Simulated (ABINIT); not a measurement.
# InP (P6_3mc) in ABINIT: notebook

The runs below take InP through single point, with PBEsol, RPBE, BLYP, AM05.

Everything below comes from runs of ABINIT 10.8.3 (patched build). Logs are shortened: lines on timing, memory, paths and dates and some standing lists are left out, and cuts for length are marked. The log counts tension as positive stress, the text compression.

**1. The crystal as given**

Symmetry: P6_3mc, No. 186, hexagonal system. The conventional cell has a = 4.168 Å, b = 4.168 Å, c = 6.840 Å, α = 90.00°, β = 90.00°, γ = 120.00°. In (site symmetry 3m) has 4 P at 2.55 to 2.56 Å as nearest neighbours. Around P (site symmetry 3m) lie 4 In at 2.55 to 2.56 Å.

Measurements of this composition are mostly on another form, of space group No. 216.

**2. Single point, PBEsol**

run.abi

```
pp_dirpath "./"
pseudos "In.GGA_PBE-JTH.xml, P.GGA_PBE-JTH.xml"

acell 7.8765875919 7.8765875918 12.9257079275
rprim
     1.0000000000     0.0000000000     0.0000000000
    -0.5000000000     0.8660254038     0.0000000000
     0.0000000000     0.0000000000     1.0000000000
ntypat 2
znucl 49 15
natom 4
typat 1 1 2 2
xred
     0.3333333333     0.6666666667     0.0001962500
     0.6666666667     0.3333333333     0.5001962500
     0.3333333333     0.6666666667     0.3748047500
     0.6666666667     0.3333333333     0.8748047500

ecut 26.0
pawecutdg 48.0
pawxcdev 0

kptopt 1
ngkpt 7 7 4
nshiftk 1
shiftk 0.0 0.0 0.0

ixc -116133

nband 22
occopt 3
tsmear 0.05 eV

nstep 100
tolvrs 1.0e-9

iomode 3
prtwf 0
prtden 0
prteig 0
prtebands 0
prtvol 2
```

Potentials or basis: JTH PAW PBE v2.0.

Run with:

```console
> abinit run.abi > log 2>&1
```

run.abo:

```text
.Version 10.8.3 of ABINIT
 Symmetries : space group P6_3 m c (#186); Bravais hP (primitive hexag.)
================================================================================
 Values of the parameters that define the memory need of the present run
     intxc =       0    ionmov =       0      iscf =      17    lmnmax =      18
     lnmax =       6     mgfft =      60  mpssoang =       3    mqgrid =    4032
     natom =       4  nloc_mem =       2    nspden =       1   nspinor =       1
    nsppol =       1      nsym =      12    n1xccc =       1    ntypat =       2
    occopt =       3   xclevel =       2
       mpw =        4429          nfft =       96000          nkpt =          24
 PAW method is used; the additional fine FFT grid is defined by:
   mgfftf=        90    nfftf =    225000
================================================================================
================================================================================

--------------------------------------------------------------------------------
------------- Echo of variables that govern the present computation ------------
--------------------------------------------------------------------------------
 -outvars: echo values of preprocessed input variables --------
            acell      7.8765875919E+00  7.8765875918E+00  1.2925707927E+01 Bohr
              amu      1.14820000E+02  3.09737620E+01
             ecut      2.60000000E+01 Hartree
              ixc     -116133
         kptrlatt        7    0    0      0    7    0      0    0    4
          kptrlen      5.17028317E+01
            natom           4
            nband          22
            ngfft          40      40      60
          ngfftdg          50      50      90
             nkpt          24
            nstep         100
             nsym          12
           ntypat           2
           occopt           3
        pawecutdg      4.80000000E+01 Hartree
         pawxcdev           0
           prtden           0
        prtebands           0
           prteig           0
           prtvol           2
            prtwf           0
            rprim      1.0000000000E+00  0.0000000000E+00  0.0000000000E+00
                      -5.0000000000E-01  8.6602540380E-01  0.0000000000E+00
                       0.0000000000E+00  0.0000000000E+00  1.0000000000E+00
          spgroup         186
           tolvrs      1.00000000E-09
           tsmear      1.83746611E-03 Hartree
            typat      1  1  2  2
           useylm           1
           xangst      1.7638858600E-11  2.4064598061E+00  1.3423480503E-03
                       2.0840553253E+00  1.2032299030E+00  3.4213373807E+00
                       1.7638858600E-11  2.4064598061E+00  2.5636607665E+00
                       2.0840553253E+00  1.2032299030E+00  5.9836557991E+00
            xcart      3.3332611928E-11  4.5475499665E+00  2.5366701808E-03
                       3.9382937960E+00  2.2737749833E+00  6.4653906339E+00
                       3.3332611928E-11  4.5475499665E+00  4.8446167283E+00
                       3.9382937960E+00  2.2737749833E+00  1.1307470692E+01
             xred      3.3333333333E-01  6.6666666667E-01  1.9625000000E-04
                       6.6666666667E-01  3.3333333333E-01  5.0019625000E-01
                       3.3333333333E-01  6.6666666667E-01  3.7480475000E-01
                       6.6666666667E-01  3.3333333333E-01  8.7480475000E-01
            znucl       49.00000   15.00000

================================================================================

 chkinp: Checking input parameters for consistency.

================================================================================
== DATASET  1 ==================================================================

--- !DatasetInfo
iteration_state: {dtset: 1, }
dimensions: {natom: 4, nkpt: 24, mband: 22, nsppol: 1, nspinor: 1, nspden: 1, mpw: 4429, }
cutoff_energies: {ecut:  26.0, pawecutdg:  48.0, }
electrons: {nelect:   3.60000000E+01, charge:   0.00000000E+00, occopt:   3.00000000E+00, tsmear:   1.83746611E-03, }
meta: {optdriver: 0, ionmov: 0, optcell: 0, iscf: 17, paral_kgb: 0, }
...

 Real(R)+Recip(G) space primitive vectors, cartesian coordinates (Bohr,Bohr^-1):
 R(1)=  7.8765876  0.0000000  0.0000000  G(1)=  0.1269585  0.0732995  0.0000000
 R(2)= -3.9382938  6.8213249  0.0000000  G(2)=  0.0000000  0.1465991  0.0000000
 R(3)=  0.0000000  0.0000000 12.9257079  G(3)=  0.0000000  0.0000000  0.0773652
 Unit cell volume ucvol=  6.9448230E+02 bohr^3
 Angles (23,13,12)=  9.00000000E+01  9.00000000E+01  1.20000000E+02 degrees

 Coarse grid specifications (used for wave-functions):

 getcut: wavevector=  0.0000  0.0000  0.0000  ngfft=  40  40  60
         ecut(hartree)=     26.000   => boxcut(ratio)=   2.02230

 Fine grid specifications (used for densities):

 getcut: wavevector=  0.0000  0.0000  0.0000  ngfft=  50  50  90
         ecut(hartree)=     48.000   => boxcut(ratio)=   2.03593

--- Pseudopotential description ------------------------------------------------
- pspini: atom type   1  psp file is ./In.GGA_PBE-JTH.xml
 Pseudopotential format is: paw10
[... 178 lines left out ...]
  4.58E-14 4.77E-14 2.67E-14 2.57E-14 2.04E-12 4.19E-12
   0.4286  0.1429  0.5000    1  2.91431E-13 kpt; spin; max resid(k); each band:
  6.41E-15 6.41E-15 2.41E-15 2.42E-15 9.37E-16 9.38E-16 1.19E-15 1.19E-15
  8.35E-16 8.43E-16 7.28E-14 7.20E-14 1.51E-14 1.51E-14 1.05E-14 1.05E-14
  5.04E-14 5.05E-14 2.77E-14 2.48E-14 1.74E-13 2.91E-13
   0.2857  0.2857  0.5000    1  4.91475E-08 kpt; spin; max resid(k); each band:
  5.71E-15 5.70E-15 1.37E-15 1.37E-15 1.58E-15 1.58E-15 1.07E-15 1.07E-15
  1.17E-15 1.17E-15 6.89E-14 6.87E-14 1.44E-14 1.45E-14 6.19E-15 7.39E-15
  4.70E-14 4.74E-14 7.69E-14 8.91E-14 2.11E-09 4.91E-08
 reduced coordinates (array xred) for    4 atoms
       0.333333333333      0.666666666667      0.000196250000
       0.666666666667      0.333333333333      0.500196250000
       0.333333333333      0.666666666667      0.374804750000
       0.666666666667      0.333333333333      0.874804750000
 rms dE/dt=  2.5447E-04; max dE/dt=  2.4258E-04; dE/dt below (all hartree)
    1       0.000000000000     -0.000000000000      0.000242579352
    2       0.000000000000      0.000000000000      0.000242579352
    3      -0.000000000000      0.000000000000     -0.000574177260
    4       0.000000000000     -0.000000000000     -0.000574177260

 cartesian coordinates (angstrom) at end:
    1      0.00000000001764     2.40645980608358     0.00134234805033
    2      2.08405532525238     1.20322990304179     3.42133738074079
    3      0.00000000001764     2.40645980608358     2.56366076645758
    4      2.08405532525238     1.20322990304179     5.98365579914804

 cartesian forces (hartree/bohr) at end:
    1     -0.00000000000000     0.00000000000000    -0.00003159426998
    2     -0.00000000000000    -0.00000000000000    -0.00003159426998
    3      0.00000000000000     0.00000000000000     0.00003159426998
    4     -0.00000000000000     0.00000000000000     0.00003159426998
 frms,max,avg= 1.8240960E-05 3.1594270E-05   0.000E+00  0.000E+00  1.283E-05 h/b

 cartesian forces (eV/Angstrom) at end:
    1     -0.00000000000000     0.00000000000000    -0.00162464268399
    2     -0.00000000000000    -0.00000000000000    -0.00162464268399
    3      0.00000000000000     0.00000000000000     0.00162464268399
    4     -0.00000000000000     0.00000000000000     0.00162464268399
 frms,max,avg= 9.3798789E-04 1.6246427E-03   0.000E+00  0.000E+00  6.596E-04 e/A
 length scales=  7.876587591900  7.876587591800 12.925707927500 bohr
              =  4.168110650487  4.168110650434  6.839990065381 angstroms
 Fermi (or HOMO) energy (hartree) =   0.17273   Average Vxc (hartree)=  -0.34485
 Eigenvalues (hartree) for nkpt=  24  k points:
 kpt#   1, nband= 22, wtk=  0.00510, kpt=  0.0000  0.0000  0.0000 (reduced coord)
  -0.36265   -0.35847   -0.35824   -0.35824   -0.35746   -0.35746   -0.35382   -0.35382
  -0.35263   -0.35263   -0.25927   -0.19725   -0.04921    0.12432    0.12432    0.15800
   0.16194    0.16194    0.18196    0.20187    0.30401    0.31465
      occupation numbers for kpt#   1
   2.00000    2.00000    2.00000    2.00000    2.00000    2.00000    2.00000    2.00000
   2.00000    2.00000    2.00000    2.00000    2.00000    2.00000    2.00000    1.99934
   1.99439    1.99439    0.01306    0.00000    0.00000    0.00000
 kpt#   2, nband= 22, wtk=  0.03061, kpt=  0.1429  0.0000  0.0000 (reduced coord)
  -0.36304   -0.35917   -0.35813   -0.35791   -0.35705   -0.35703   -0.35397   -0.35378
  -0.35288   -0.35254   -0.25182   -0.19189   -0.04552    0.08042    0.10543    0.11244
   0.14979    0.15420    0.22449    0.23661    0.29470    0.31748
      occupation numbers for kpt#   2
   2.00000    2.00000    2.00000    2.00000    2.00000    2.00000    2.00000    2.00000
   2.00000    2.00000    2.00000    2.00000    2.00000    2.00000    2.00000    2.00000
   1.99999    1.99992    0.00000    0.00000    0.00000    0.00000
 kpt#   3, nband= 22, wtk=  0.03061, kpt=  0.2857  0.0000  0.0000 (reduced coord)
[... 160 lines left out ...]
  -0.36356   -0.36356   -0.35644   -0.35644   -0.35615   -0.35615   -0.35366   -0.35366
  -0.35279   -0.35279   -0.18390   -0.18390   -0.04677   -0.04677    0.06924    0.06924
   0.10428    0.10428    0.24032    0.24032    0.29939    0.29939
      occupation numbers for kpt#  23
   2.00000    2.00000    2.00000    2.00000    2.00000    2.00000    2.00000    2.00000
   2.00000    2.00000    2.00000    2.00000    2.00000    2.00000    2.00000    2.00000
   2.00000    2.00000    0.00000    0.00000    0.00000    0.00000
 kpt#  24, nband= 22, wtk=  0.03061, kpt=  0.2857  0.2857  0.5000 (reduced coord)
  -0.36341   -0.36341   -0.35640   -0.35640   -0.35615   -0.35615   -0.35358   -0.35358
  -0.35307   -0.35307   -0.18129   -0.18129   -0.04410   -0.04410    0.04927    0.04927
   0.10675    0.10675    0.25159    0.25159    0.33041    0.33041
      occupation numbers for kpt#  24
   2.00000    2.00000    2.00000    2.00000    2.00000    2.00000    2.00000    2.00000
   2.00000    2.00000    2.00000    2.00000    2.00000    2.00000    2.00000    2.00000
   2.00000    2.00000    0.00000    0.00000    0.00000    0.00000
 Total charge density [el/Bohr^3]
)     Maximum=    3.6746E+00  at reduced coord.    0.6800    0.3400    0.5000
)Next maximum=    3.6746E+00  at reduced coord.    0.6600    0.3400    0.5000
)     Minimum=   -1.5381E-02  at reduced coord.    0.3200    0.6600    0.3778
)Next minimum=   -1.5381E-02  at reduced coord.    0.3400    0.6600    0.3778
   Integrated=    3.6000E+01

--- !EnergyTerms
iteration_state     : {dtset: 1, }
comment             : Components of total free energy in Hartree
kinetic             :  3.28980595175287E+01
hartree             :  4.79625716615922E+01
xc                  : -1.94353116971155E+01
Ewald energy        : -8.89734516014003E+01
psp_core            :  2.70501545682208E+00
local_psp           : -1.30393105677164E+02
PAW spherical_terms :  2.58113725923888E+01
internal            : -1.29424849747348E+02
'-kT*entropy'       : -1.63732908143993E-06
total_energy        : -1.29424851384677E+02
total_energy_eV     : -3.52182962085714E+03
...

--- !EnergyTermsDC
iteration_state     : {dtset: 1, }
comment             : '"Double-counting" decomposition of free energy'
band_energy         : -7.24967120263088E+00
Ewald energy        : -8.89734516014003E+01
psp_core            :  2.70501545682208E+00
xc_dc               : -5.31756670644802E+01
PAW spherical_terms :  1.72689237907263E+01
internal            : -1.29424850620963E+02
'-kT*entropy'       : -1.63732908143993E-06
total_energy_dc     : -1.29424852258292E+02
total_energy_dc_eV  : -3.52182964462941E+03
...

--- !EnergyTermsWithPAWCore
iteration_state     : {dtset: 1, }
comment             : 'Components of total free energy, including PAW core contributions'
Total energy        : -1.24412178513487E+04
Total energy DC     : -1.24412178522223E+04
Total energy (eV)   : -3.38542784323443E+05
Total energy DC (eV): -3.38542784347216E+05
...

 Cartesian components of stress tensor (hartree/bohr^3)
  sigma(1 1)=  3.98101462E-05  sigma(3 2)=  0.00000000E+00
  sigma(2 2)=  3.98101462E-05  sigma(3 1)=  0.00000000E+00
  sigma(3 3)=  4.02657371E-05  sigma(2 1)= -2.88414398E-14

-Cartesian components of stress tensor (GPa)         [Pressure= -1.1757E+00 GPa]
- sigma(1 1)=  1.17125494E+00  sigma(3 2)=  0.00000000E+00
- sigma(2 2)=  1.17125494E+00  sigma(3 1)=  0.00000000E+00
- sigma(3 3)=  1.18465889E+00  sigma(2 1)= -8.48544455E-10

== END DATASET(S) ==============================================================
================================================================================

 -outvars: echo values of variables after computation  --------
            acell      7.8765875919E+00  7.8765875918E+00  1.2925707927E+01 Bohr
           etotal     -1.2942485226E+02
            fcart     -1.3674171419E-28  2.1710663011E-28 -3.1594269982E-05
                      -0.0000000000E+00 -4.9342415934E-28 -3.1594269982E-05
                       2.7348342837E-28  1.3815876461E-28  3.1594269982E-05
                      -1.3674171419E-28  1.3815876462E-28  3.1594269982E-05
            rprim      1.0000000000E+00  0.0000000000E+00  0.0000000000E+00
                      -5.0000000000E-01  8.6602540380E-01  0.0000000000E+00
                       0.0000000000E+00  0.0000000000E+00  1.0000000000E+00
           strten      3.9810146225E-05  3.9810146184E-05  4.0265737096E-05
                       0.0000000000E+00  0.0000000000E+00 -2.8841439798E-14
           xangst      1.7638858600E-11  2.4064598061E+00  1.3423480503E-03
                       2.0840553253E+00  1.2032299030E+00  3.4213373807E+00
                       1.7638858600E-11  2.4064598061E+00  2.5636607665E+00
                       2.0840553253E+00  1.2032299030E+00  5.9836557991E+00
             xred      3.3333333333E-01  6.6666666667E-01  1.9625000000E-04
                       6.6666666667E-01  3.3333333333E-01  5.0019625000E-01
                       3.3333333333E-01  6.6666666667E-01  3.7480475000E-01
                       6.6666666667E-01  3.3333333333E-01  8.7480475000E-01
 Calculation completed.
```

It took 1.7 min on 1 thread of Arm Neoverse V1, shared host; peak memory 0.21 GiB.

What came out:

```
Free energy                                           : -3521.8296 eV
Pressure                                              : -1.2 GPa
Band gap on the k mesh                                : 0.54 eV, direct
Valence electrons inside the program's atomic spheres : In 11.22; P 1.56
```

Levels at points of the mesh, in eV from the valence-band top:
```csv
k point,band 14,band 15,band 16,band 17,band 18,band 19,band 20,band 21,band 22
"(0.00, 0.00, 0.00)",-1.02,-1.02,-0.11,0.00,0.00,0.54,1.09,3.87,4.16
"(0.00, 0.00, 0.50)",-3.51,-0.56,-0.56,-0.56,-0.56,1.66,1.66,4.46,4.46
```

Caveat: the PAW data sets were made with another functional, which shifts forces and pressure a little; spin-orbit coupling is left out, which moves the levels of the heavy elements. Expect the measured gap to be larger: semilocal functionals such as PBEsol lack the derivative discontinuity.

(Continued in part 2 of 2.)
